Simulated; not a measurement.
# HgI (Moschelite): from bands to localised orbitals, part 2 of 4

Aim: build maximally localised Wannier functions for HgI (Moschelite) from several sets of trial orbitals, and check spreads and centres, and how well the models interpolate the bands. Plan: PBE, anion s p, 6×6×6; PBE, anion s p, 4×4×4; PBE, anion p, 6×6×6; PBE, metal d and anion p, 6×6×6; PBE, metal d, 6×6×6; r2SCAN, anion s p, 6×6×6; r2SCAN, metal d, 6×6×6; r2SCAN, metal d and anion p, 6×6×6 (level, trial orbitals, Wannier mesh).

Plane waves, PAW; no spin-orbit coupling unless a run is so named. The steps go on from the part before.

## 4. PBE, anion p, 6×6×6

Input file input.yaml:

```yaml
crystal:
  lattice:
    - [-2.4450441846, 2.4450441846, 5.8763562921]
    - [2.4450441846, -2.4450441846, 5.8763562921]
    - [2.4450441846, 2.4450441846, -5.8763562921]
  atoms:
    - { symbol: Hg, position: [0.1111498554, 0.1111498554, 0.0] }
    - { symbol: Hg, position: [0.8888501446, 0.8888501446, 0.0] }
    - { symbol: I, position: [0.346694707, 0.346694707, 0.0] }
    - { symbol: I, position: [0.653305293, 0.653305293, 0.0] }
kpoints:
  mp_grid: { grid: [6, 6, 6] }
  band_path:
    path:
      - [[0.0, 0.0, 0.0], [-6.488915715953e-18, 6.488915715953e-18, 0.5], [0.25, 0.25, 0.25], [1.252071356893e-18, 0.5, -1.252071356893e-18], [0.0, 0.0, 0.0], [0.5, 0.5, -0.5], [0.2932809906245, 0.7067190093755, -0.2932809906245]]
      - [[-0.2932809906245, 0.2932809906245, 0.2932809906245], [0.0, 0.0, 0.0]]
      - [[-6.488915715953e-18, 6.488915715953e-18, 0.5], [-0.08656198124907, 0.08656198124907, 0.5]]
      - [[0.5, 0.5, -0.08656198124907], [0.5, 0.5, -0.5]]
    npoints: 10
hamiltonian:
  xc: pbe
scf:
  occupations: { method: fixed }
  n_extra_bands: 6
output:
  forces: false
  stress: false
  eigenvalues: true
  wannier:
    kmesh: [6, 6, 6]
    projections: [{ species: I, l: p, shell: 5 }]
    minimise: true
    write_hr: true
    conv_tol: 1.0e-08
    max_iter: 3000
  write_density: true
  write_potential: true
  elf: true
  volumetric_format: npy
```

On the command line:

```console
$ dft run input.yaml --threads 4 --pin off --max-ram 3686MiB --backend cpu --events-out ev --progress --plain --runs-dir out
```

The log of the run:

```text
Warning: RAYON_NUM_THREADS=4 ignored (pool sized by the plan → 4); use --threads N
scf.n_extra_bands = 6 over 37 filled bands (N_el = 74.0): the run solves 43 bands
Engine: dft, aarch64-unknown-linux-gnu
Pseudopotentials: kind: paw
Pseudopotential: Hg, paw, valence charge 20, recommended cutoff 420 eV (normal), Hg.paw
Pseudopotential: I, paw, valence charge 17, recommended cutoff 420 eV (normal), I.paw
Functional definition: PBE
  parameter kappa = 0.804
  parameter beta = 0.06672455060314922
  exchange = pbe_x(kappa = kappa, mu = beta*pi^2/3)
  correlation = pbe_c(beta = beta)
Crystal: 4 atoms, lattice volume = 140.521 Å³
Basis set: ecut = 420 eV, 2759 PW (Γ)
Bands: 43, of which v1, the nominal top of the filled ones, is band 37 counted from 1 (36 counted from 0)
Symmetry: 16 space group operations
Space group: I4/mmm (ITA 139), of the structure as read, at distance tolerance 5.2e-5 Å
k-points: 30 of 216
Non-local potential: Hg, projectors of the file, l = 0: 3, l = 1: 2, l = 2: 2, l = 3: 1
Non-local potential: I, projectors of the file, l = 0: 2, l = 1: 2, l = 2: 2, l = 3: 2
PAW form: soft (Blöchl's): semilocal exchange-correlation on the pseudo side does not see the compensation charge
PAW one-centre angular grid: Hg, 590 points (default); XC on 64 Gauss nodes
PAW one-centre angular grid: I, 590 points (default); XC on 64 Gauss nodes
Initial density: superposition of atomic densities (neutral atoms: chi_scale 0, normalization atom), corrected by the library's trained network
Initial wavefunctions: pseudopotential atomic-orbital guess
Functional: x = pbe(κ = 0.804, μ = 0.2195149727645171), c = pbe(β = 0.06672455060314922)
SCF iter   1: F=—  HF=-42653.694333 eV  |F-HF|=—  |Δ(HF+E_count)|=         —  Δρ=7.80e-4  dr2=9.60e-4  ethr=1.77e-3  ⟨swp⟩=5.3  Hψ=4315  notcnv=0  defer=109
preconditioner: auto → Resta (q_TF=auto, 2.452 Å⁻¹)  ε∞=4.8  [insulator: Δε(μ)=1.468 eV  Ē_g=9.915 eV  n_scr=32 (ndim 8)  ℏωp=19.3 eV  f_vac=0.115  ε∞_Penn≈4.8]
SCF iter   2: F=—  HF=-42653.695907 eV  |F-HF|=—  |Δ(HF+E_count)|=   1.57e-3  Δρ=4.57e-4  dr2=1.91e-4  ethr=1.30e-6  ⟨swp⟩=3.3  Hψ=3294  notcnv=0  defer=119
SCF iter   3: F=—  HF=-42653.696034 eV  |F-HF|=—  |Δ(HF+E_count)|=   1.27e-4  Δρ=2.30e-4  dr2=5.37e-5  ethr=2.58e-7  ⟨swp⟩=2.0  Hψ=1488  notcnv=0  defer=118
SCF iter   4: F=—  HF=-42653.695972 eV  |F-HF|=—  |Δ(HF+E_count)|=   6.19e-5  Δρ=2.90e-5  dr2=1.42e-6  ethr=7.26e-8  ⟨swp⟩=2.0  Hψ=1861  notcnv=0  defer=118
SCF iter   5: F=—  HF=-42653.695974 eV  |F-HF|=—  |Δ(HF+E_count)|=   1.19e-6  Δρ=8.61e-6  dr2=1.50e-7  ethr=1.92e-9  ⟨swp⟩=2.0  Hψ=2111  notcnv=0  defer=118
SCF iter   6: F=-42653.695974 eV  HF=-42653.695974 eV  |F-HF|=1.96e-8  |Δ(HF+E_count)|=   1.46e-7  Δρ=2.55e-6  dr2=1.35e-8  ethr=1.35e-10  ⟨swp⟩=12.1  Hψ=4887  notcnv=0
SCF 1 converged in 6 iterations: F = -42653.695974 eV  dr2 = 1.35e-8
NSCF: frozen V_eff on 94 k-points
NSCF: frozen V_eff on 34 k-points
the Wannier pass solved 34 of the 216 points of its mesh, and has the states at the others by symmetry: states obtained by the crystal's operations at points that were solved too leave a residual of 6.23e-13 eV (read by the count's bands and the next), within 8.33e-6 eV
SCF converged after 6 iterations
Free energy (F): -42653.695974 eV
Harris-Foulkes:  -42653.695974 eV  (|F-HF|=1.96e-8)
Internal energy: -42653.695974 eV  (E = F + TS)
E sigma→0 (E₀):  -42653.695974 eV
Fermi energy:    7.148569 eV
--- Per-component energies (eV) ---
  E_band       = -1737.048432
  E_kinetic    = 1585.273687
  E_local      = -10433.196701  (includes V_loc(G=0)·N_el)
  E_nonlocal   = -36.419253
  E_hartree    = 4821.993641
  E_xc         = -696.205645
  E_vxc        = -780.592279  (∫ρ·V_xc dr)
  E_paw        = -29521.375629  (= ΣΔE_a)
  E_vpaw       = -1716.104697  (= ΣTr[D̂ρ^β])
  E_aug_tail   = 0.001854  (compensation charges beyond the density's cutoff)
  E_ewald      = -8373.767927
  E_smearing   = -0.000000  (= −TS)
  E_closure    = -0.000000  (closes the sum)
  Σ components = -42653.695974   (vs F -42653.695974, Δ=0.00e0)
--- Band table (eV; the first three rows and the last of 30) ---
  k-point 0: bands = ["-106.5363", "-106.5303", "-55.1454", "-55.0174", "-54.9501", "-54.9501", "-54.9389", "-54.9389", "-36.9442", "-36.9413", "-36.9004", "-36.9004", "-36.9002", "-36.9002", "-36.7825", "-36.7819", "-36.7819", "-36.7817", "-5.0302", "-4.1843", "0.0665", "1.0498", "1.0498", "1.6110", "1.6127", "1.7708", "1.8157", "1.8933", "1.8933", "2.2758", "4.0681", "4.2865", "4.3569", "5.6739", "5.6739", "6.2343", "6.2343", "10.1763", "12.2127", "12.2127", "13.0567", "13.8099", "14.0474"]
  k-point 1: bands = ["-106.5363", "-106.5303", "-55.1454", "-55.0174", "-54.9501", "-54.9501", "-54.9389", "-54.9389", "-36.9442", "-36.9413", "-36.9005", "-36.9004", "-36.9002", "-36.9001", "-36.7825", "-36.7820", "-36.7818", "-36.7817", "-4.9343", "-4.2207", "0.0746", "1.0138", "1.0458", "1.5695", "1.6306", "1.7501", "1.7719", "1.8900", "1.9615", "2.2138", "3.5515", "4.0813", "4.4803", "5.4683", "6.0957", "6.5369", "6.8281", "10.2218", "10.9565", "11.7946", "13.5642", "13.7293", "13.7328"]
  k-point 2: bands = ["-106.5363", "-106.5303", "-55.1454", "-55.0174", "-54.9502", "-54.9501", "-54.9389", "-54.9389", "-36.9443", "-36.9412", "-36.9008", "-36.9004", "-36.9002", "-36.8998", "-36.7823", "-36.7821", "-36.7817", "-36.7817", "-4.7477", "-4.3105", "0.0831", "0.9532", "1.0387", "1.5985", "1.6744", "1.7552", "1.7865", "1.8770", "2.0327", "2.1466", "3.2722", "4.2229", "4.8581", "5.0902", "5.7843", "5.7888", "6.9274", "10.1600", "11.6638", "12.1073", "12.8737", "13.0294", "14.3197"]
  k-point 29: bands = ["-106.5363", "-106.5303", "-55.1454", "-55.0174", "-54.9501", "-54.9501", "-54.9389", "-54.9389", "-36.9444", "-36.9411", "-36.9009", "-36.9009", "-36.8997", "-36.8997", "-36.7825", "-36.7820", "-36.7819", "-36.7816", "-4.7324", "-4.5063", "0.0632", "0.9781", "0.9781", "1.5815", "1.6409", "1.7846", "1.8029", "1.8216", "2.0527", "2.0527", "3.1088", "5.0335", "5.1496", "5.1496", "6.3836", "6.6594", "6.6594", "9.4400", "11.5663", "12.5622", "13.7302", "13.7302", "14.5638"]
Wannier search: line search 1 of at most 3000: gauge-dependent spread (as the search counts it) 0.3998096 Å², largest recent change 1.2e-1 Å² and fall left 2.4e-5 Å² against conv_tol 1.0e-8 Å², 0 stops escaped
```

Wall time 8.3 s (4 threads of Arm Neoverse V2, shared host); peak memory 0.8 GiB.

wannier.win names the bands that the functions span: combinations of 31-37 (counted from 1; 37 are filled). Combinations are drawn from entangled bands, so such a model needn't follow any one band.

The head of wannier.spreads.toml:

```toml
omega_i_ang2 = 24.374228542854127
omega_d_ang2 = 0.024749228464145148
omega_od_ang2 = 0.37502062943887937
omega_total_ang2 = 24.77399840075715
least_projectability = 0.5886670738886441
b_vectors_match_mmn = true
n_iter = 8
converged = true
rejected_fitted_steps = 0
```

The functions (centres in Å, on-site energies from the top of the filled bands):

| n | x | y | z | spread (Å²) | on-site (eV) | nearest atoms | distance (Å) |
| --- | --- | --- | --- | --- | --- | --- | --- |
| 1 | 0.000 | 0.000 | 3.268 | 5.467 | -2.219 | I3 | 0.81 |
| 2 | 0.000 | 0.000 | 4.061 | 3.460 | -1.473 | I3 | 0.01 |
| 3 | 0.000 | 0.000 | 4.061 | 3.460 | -1.473 | I3 | 0.01 |
| 4 | 0.000 | 0.000 | 8.484 | 5.467 | -2.219 | I4 | 0.81 |
| 5 | 0.000 | 0.000 | 7.692 | 3.460 | -1.473 | I4 | 0.01 |
| 6 | 0.000 | 0.000 | 7.692 | 3.460 | -1.473 | I4 | 0.01 |

Interpolated bands at the corners of the path, eV from the top of the filled bands:

| point | e1 | e2 | e3 | e4 | e5 | e6 |
| --- | --- | --- | --- | --- | --- | --- |
| Γ | -3.02 | -2.84 | -1.52 | -1.52 | -0.96 | -0.96 |
| X | -2.97 | -2.47 | -2.33 | -2.28 | -1.58 | -0.95 |
| P | -3.14 | -2.73 | -2.73 | -1.24 | -1.24 | -0.91 |
| N | -3.83 | -2.53 | -0.95 | -0.93 | -0.74 | -0.72 |
| Γ | -3.02 | -2.84 | -1.52 | -1.52 | -0.96 | -0.96 |
| M | -2.34 | -2.16 | -2.05 | -2.05 | -0.54 | -0.54 |
| S | -3.48 | -3.14 | -1.75 | -1.21 | -0.59 | -0.11 |
| S_0 | -3.48 | -3.14 | -1.75 | -1.21 | -0.59 | -0.11 |
| Γ | -3.02 | -2.84 | -1.52 | -1.52 | -0.96 | -0.96 |
| X | -2.97 | -2.47 | -2.33 | -2.28 | -1.58 | -0.95 |
| R | -2.86 | -2.69 | -2.31 | -1.80 | -1.38 | -0.93 |
| G | -2.86 | -2.69 | -2.31 | -1.80 | -1.38 | -0.93 |
| M | -2.34 | -2.16 | -2.05 | -2.05 | -0.54 | -0.54 |

Along the path each interpolated band stays within 0.68, 1.34, 0.64, 0.58, 0.26, 0.29 eV of the nearest computed level, from the lowest band up.

Misses of an eV or more mean that the model does not follow those bands.

## 5. PBE, metal d and anion p, 6×6×6

Changes to input.yaml since step 4:

```diff
@@ -30,3 +30,3 @@
     kmesh: [6, 6, 6]
-    projections: [{ species: I, l: p, shell: 5 }]
+    projections: [{ species: Hg, l: d, shell: 5 }, { species: I, l: p, shell: 5 }]
     minimise: true
@@ -35,5 +35 @@
     max_iter: 3000
-  write_density: true
-  write_potential: true
-  elf: true
-  volumetric_format: npy
```

On the command line:

```console
$ dft run input.yaml --threads 4 --pin off --max-ram 3686MiB --backend cpu --events-out ev --progress --plain --runs-dir out
```

The log of the run:

```text
Warning: RAYON_NUM_THREADS=4 ignored (pool sized by the plan → 4); use --threads N
scf.n_extra_bands = 6 over 37 filled bands (N_el = 74.0): the run solves 43 bands
[... 9 set-up lines as earlier in the session ...]
Crystal: 4 atoms, lattice volume = 140.521 Å³
Basis set: ecut = 420 eV, 2759 PW (Γ)
Bands: 43, of which v1, the nominal top of the filled ones, is band 37 counted from 1 (36 counted from 0)
[... 2 set-up lines as earlier in the session ...]
k-points: 30 of 216
[... 8 set-up lines as earlier in the session ...]
SCF iter   1: F=—  HF=-42653.694333 eV  |F-HF|=—  |Δ(HF+E_count)|=         —  Δρ=7.80e-4  dr2=9.60e-4  ethr=1.77e-3  ⟨swp⟩=5.3  Hψ=4315  notcnv=0  defer=109
preconditioner: auto → Resta (q_TF=auto, 2.452 Å⁻¹)  ε∞=4.8  [insulator: Δε(μ)=1.468 eV  Ē_g=9.915 eV  n_scr=32 (ndim 8)  ℏωp=19.3 eV  f_vac=0.115  ε∞_Penn≈4.8]
SCF iter   2: F=—  HF=-42653.695907 eV  |F-HF|=—  |Δ(HF+E_count)|=   1.57e-3  Δρ=4.57e-4  dr2=1.91e-4  ethr=1.30e-6  ⟨swp⟩=3.3  Hψ=3294  notcnv=0  defer=119
SCF iter   3: F=—  HF=-42653.696034 eV  |F-HF|=—  |Δ(HF+E_count)|=   1.27e-4  Δρ=2.30e-4  dr2=5.37e-5  ethr=2.58e-7  ⟨swp⟩=2.0  Hψ=1488  notcnv=0  defer=118
SCF iter   4: F=—  HF=-42653.695972 eV  |F-HF|=—  |Δ(HF+E_count)|=   6.19e-5  Δρ=2.90e-5  dr2=1.42e-6  ethr=7.26e-8  ⟨swp⟩=2.0  Hψ=1861  notcnv=0  defer=118
SCF iter   5: F=—  HF=-42653.695974 eV  |F-HF|=—  |Δ(HF+E_count)|=   1.19e-6  Δρ=8.61e-6  dr2=1.50e-7  ethr=1.92e-9  ⟨swp⟩=2.0  Hψ=2111  notcnv=0  defer=118
SCF iter   6: F=-42653.695974 eV  HF=-42653.695974 eV  |F-HF|=1.96e-8  |Δ(HF+E_count)|=   1.46e-7  Δρ=2.55e-6  dr2=1.35e-8  ethr=1.35e-10  ⟨swp⟩=12.1  Hψ=4887  notcnv=0
SCF 1 converged in 6 iterations: F = -42653.695974 eV  dr2 = 1.35e-8
NSCF: frozen V_eff on 94 k-points
NSCF: frozen V_eff on 34 k-points
the Wannier pass solved 34 of the 216 points of its mesh, and has the states at the others by symmetry: states obtained by the crystal's operations at points that were solved too leave a residual of 6.23e-13 eV (read by the count's bands and the next), within 8.33e-6 eV
SCF converged after 6 iterations
Free energy (F): -42653.695974 eV
Harris-Foulkes:  -42653.695974 eV  (|F-HF|=1.96e-8)
Internal energy: -42653.695974 eV  (E = F + TS)
E sigma→0 (E₀):  -42653.695974 eV
Fermi energy:    7.148569 eV
--- Per-component energies (eV) ---
  E_band       = -1737.048432
  E_kinetic    = 1585.273687
  E_local      = -10433.196701  (includes V_loc(G=0)·N_el)
  E_nonlocal   = -36.419253
  E_hartree    = 4821.993641
  E_xc         = -696.205645
  E_vxc        = -780.592279  (∫ρ·V_xc dr)
  E_paw        = -29521.375629  (= ΣΔE_a)
  E_vpaw       = -1716.104697  (= ΣTr[D̂ρ^β])
  E_aug_tail   = 0.001854  (compensation charges beyond the density's cutoff)
  E_ewald      = -8373.767927
  E_smearing   = -0.000000  (= −TS)
  E_closure    = -0.000000  (closes the sum)
  Σ components = -42653.695974   (vs F -42653.695974, Δ=0.00e0)
--- Band table (eV; the first three rows and the last of 30) ---
  k-point 0: bands = ["-106.5363", "-106.5303", "-55.1454", "-55.0174", "-54.9501", "-54.9501", "-54.9389", "-54.9389", "-36.9442", "-36.9413", "-36.9004", "-36.9004", "-36.9002", "-36.9002", "-36.7825", "-36.7819", "-36.7819", "-36.7817", "-5.0302", "-4.1843", "0.0665", "1.0498", "1.0498", "1.6110", "1.6127", "1.7708", "1.8157", "1.8933", "1.8933", "2.2758", "4.0681", "4.2865", "4.3569", "5.6739", "5.6739", "6.2343", "6.2343", "10.1763", "12.2127", "12.2127", "13.0567", "13.8099", "14.0474"]
  k-point 1: bands = ["-106.5363", "-106.5303", "-55.1454", "-55.0174", "-54.9501", "-54.9501", "-54.9389", "-54.9389", "-36.9442", "-36.9413", "-36.9005", "-36.9004", "-36.9002", "-36.9001", "-36.7825", "-36.7820", "-36.7818", "-36.7817", "-4.9343", "-4.2207", "0.0746", "1.0138", "1.0458", "1.5695", "1.6306", "1.7501", "1.7719", "1.8900", "1.9615", "2.2138", "3.5515", "4.0813", "4.4803", "5.4683", "6.0957", "6.5369", "6.8281", "10.2218", "10.9565", "11.7946", "13.5642", "13.7293", "13.7328"]
  k-point 2: bands = ["-106.5363", "-106.5303", "-55.1454", "-55.0174", "-54.9502", "-54.9501", "-54.9389", "-54.9389", "-36.9443", "-36.9412", "-36.9008", "-36.9004", "-36.9002", "-36.8998", "-36.7823", "-36.7821", "-36.7817", "-36.7817", "-4.7477", "-4.3105", "0.0831", "0.9532", "1.0387", "1.5985", "1.6744", "1.7552", "1.7865", "1.8770", "2.0327", "2.1466", "3.2722", "4.2229", "4.8581", "5.0902", "5.7843", "5.7888", "6.9274", "10.1600", "11.6638", "12.1073", "12.8737", "13.0294", "14.3197"]
  k-point 29: bands = ["-106.5363", "-106.5303", "-55.1454", "-55.0174", "-54.9501", "-54.9501", "-54.9389", "-54.9389", "-36.9444", "-36.9411", "-36.9009", "-36.9009", "-36.8997", "-36.8997", "-36.7825", "-36.7820", "-36.7819", "-36.7816", "-4.7324", "-4.5063", "0.0632", "0.9781", "0.9781", "1.5815", "1.6409", "1.7846", "1.8029", "1.8216", "2.0527", "2.0527", "3.1088", "5.0335", "5.1496", "5.1496", "6.3836", "6.6594", "6.6594", "9.4400", "11.5663", "12.5622", "13.7302", "13.7302", "14.5638"]
Wannier search: line search 1 of at most 3000: gauge-dependent spread (as the search counts it) 0.8562112 Å², largest recent change 4.8e-1 Å² and fall left 7.9e-4 Å² against conv_tol 1.0e-8 Å², 0 stops escaped
```

Run time: 8.8 s. Hardware: 4 threads of Arm Neoverse V2, shared host; peak memory 0.75 GiB.

wannier.win, as written (k points left out):

```
! dft wannier90 interface
! projections by site (counted from 0) and shell: 0 5D, 1 5D, 2 5P, 3 5P
! states of the run's bands (counted from 1): 21-30, combinations of 31-37
! their least projectability: 0.6344
num_bands = 16
num_wann  = 16
num_iter  = 2000
conv_tol = 1e-8
conv_window = 5
guiding_centres = true
ws_search_size = 2 2 3
write_hr = true

begin unit_cell_cart
Ang
  -2.4450441846  2.4450441846  5.8763562921
  2.4450441846  -2.4450441846  5.8763562921
  2.4450441846  2.4450441846  -5.8763562921
end unit_cell_cart

begin atoms_frac
Hg  0.1111498554  0.1111498554  0.0
Hg  0.8888501446  0.8888501446  0.0
I  0.346694707  0.346694707  0.0
I  0.653305293  0.653305293  0.0
end atoms_frac

mp_grid = 6 6 6
```

wannier.win names the bands that the functions span: 21-30, combinations of 31-37 (counted from 1; 37 are filled). Combinations are drawn from entangled bands, so such a model needn't follow any one band.

The head of wannier.spreads.toml:

```toml
omega_i_ang2 = 27.609706647223334
omega_d_ang2 = 0.015881443836872976
omega_od_ang2 = 0.8383716558955123
omega_total_ang2 = 28.46395974695572
least_projectability = 0.6344180059033293
b_vectors_match_mmn = true
n_iter = 8
converged = true
rejected_fitted_steps = 0
```

The functions (centres in Å, on-site energies from the top of the filled bands):

| n | x | y | z | spread (Å²) | on-site (eV) | nearest atoms | distance (Å) |
| --- | --- | --- | --- | --- | --- | --- | --- |
| 1 | 0.000 | 0.000 | 1.149 | 1.421 | -5.592 | Hg1 | 0.16 |
| 2 | 0.000 | 0.000 | 1.305 | 0.816 | -5.642 | Hg1 | 0.00 |
| 3 | 0.000 | 0.000 | 1.305 | 0.816 | -5.642 | Hg1 | 0.00 |
| 4 | 0.000 | 0.000 | 1.307 | 0.764 | -5.447 | Hg1 | 0.00 |
| 5 | 0.000 | 0.000 | 1.309 | 0.813 | -5.397 | Hg1 | 0.00 |
| 6 | 0.000 | 0.000 | 10.604 | 1.421 | -5.592 | Hg2 | 0.16 |
| 7 | 0.000 | 0.000 | 10.448 | 0.816 | -5.642 | Hg2 | 0.00 |
| 8 | 0.000 | 0.000 | 10.448 | 0.816 | -5.642 | Hg2 | 0.00 |
| 9 | 0.000 | 0.000 | 10.446 | 0.764 | -5.447 | Hg2 | 0.00 |
| 10 | 0.000 | 0.000 | 10.444 | 0.813 | -5.397 | Hg2 | 0.00 |
| 11 | 0.000 | 0.000 | 3.648 | 3.791 | -2.886 | I3 | 0.43 |
| 12 | 0.000 | 0.000 | 4.084 | 2.906 | -1.685 | I3 | 0.01 |
| 13 | 0.000 | 0.000 | 4.084 | 2.906 | -1.685 | I3 | 0.01 |
| 14 | 0.000 | 0.000 | 8.104 | 3.791 | -2.886 | I4 | 0.43 |
| 15 | 0.000 | 0.000 | 7.668 | 2.906 | -1.685 | I4 | 0.01 |
| 16 | 0.000 | 0.000 | 7.668 | 2.906 | -1.685 | I4 | 0.01 |

The largest hoppings ⟨m, 0|H|n, R⟩, one of each Hermitian pair (signs follow the phases of the functions):

| m | n | R | distance (Å) | t (eV) |
| --- | --- | --- | --- | --- |
| 6 | 14 | 0 0 0 | 2.50 | -1.312 |
| 1 | 11 | 0 0 0 | 2.50 | 1.312 |
| 6 | 1 | 1 1 0 | 2.30 | -0.848 |
| 11 | 14 | 0 0 0 | 4.46 | 0.613 |
| 7 | 2 | 1 1 0 | 2.61 | 0.509 |
| 8 | 3 | 1 1 0 | 2.61 | 0.509 |
| 8 | 16 | 0 0 0 | 2.78 | 0.447 |
| 2 | 12 | 0 0 0 | 2.78 | -0.447 |

Interpolated bands at the corners of the path, eV from the top of the filled bands (the lowest 8 left out):

| point | e9 | e10 | e11 | e12 | e13 | e14 | e15 | e16 |
| --- | --- | --- | --- | --- | --- | --- | --- | --- |
| Γ | -5.30 | -4.92 | -3.05 | -2.84 | -1.52 | -1.52 | -0.96 | -0.96 |
| X | -5.14 | -5.06 | -2.97 | -2.64 | -2.47 | -2.28 | -1.58 | -0.95 |
| P | -5.27 | -5.17 | -3.13 | -2.72 | -2.72 | -1.23 | -1.23 | -1.07 |
| N | -5.24 | -5.19 | -3.83 | -3.13 | -0.95 | -0.93 | -0.74 | -0.72 |
| Γ | -5.30 | -4.92 | -3.05 | -2.84 | -1.52 | -1.52 | -0.96 | -0.96 |
| M | -5.14 | -5.14 | -3.32 | -2.16 | -2.05 | -2.05 | -0.54 | -0.54 |
| S | -5.18 | -5.17 | -3.92 | -3.15 | -1.75 | -1.22 | -0.58 | -0.09 |
| S_0 | -5.18 | -5.17 | -3.92 | -3.15 | -1.75 | -1.22 | -0.58 | -0.09 |
| Γ | -5.30 | -4.92 | -3.05 | -2.84 | -1.52 | -1.52 | -0.96 | -0.96 |
| X | -5.14 | -5.06 | -2.97 | -2.64 | -2.47 | -2.28 | -1.58 | -0.95 |
| R | -5.14 | -5.10 | -2.84 | -2.69 | -2.64 | -1.79 | -1.38 | -0.93 |
| G | -5.14 | -5.10 | -2.84 | -2.69 | -2.64 | -1.79 | -1.38 | -0.93 |
| M | -5.14 | -5.14 | -3.32 | -2.16 | -2.05 | -2.05 | -0.54 | -0.54 |

Along the path each interpolated band stays within 0.01, 0.00, 0.00, 0.01, 0.01, 0.01, 0.00, 0.02, 0.00, 0.01, 0.82, 1.09 and so on, 0.72 at most for the rest, eV of the nearest computed level, from the lowest band up.

Misses of an eV or more mean that the model does not follow those bands.

(Continued in part 3 of 4.)
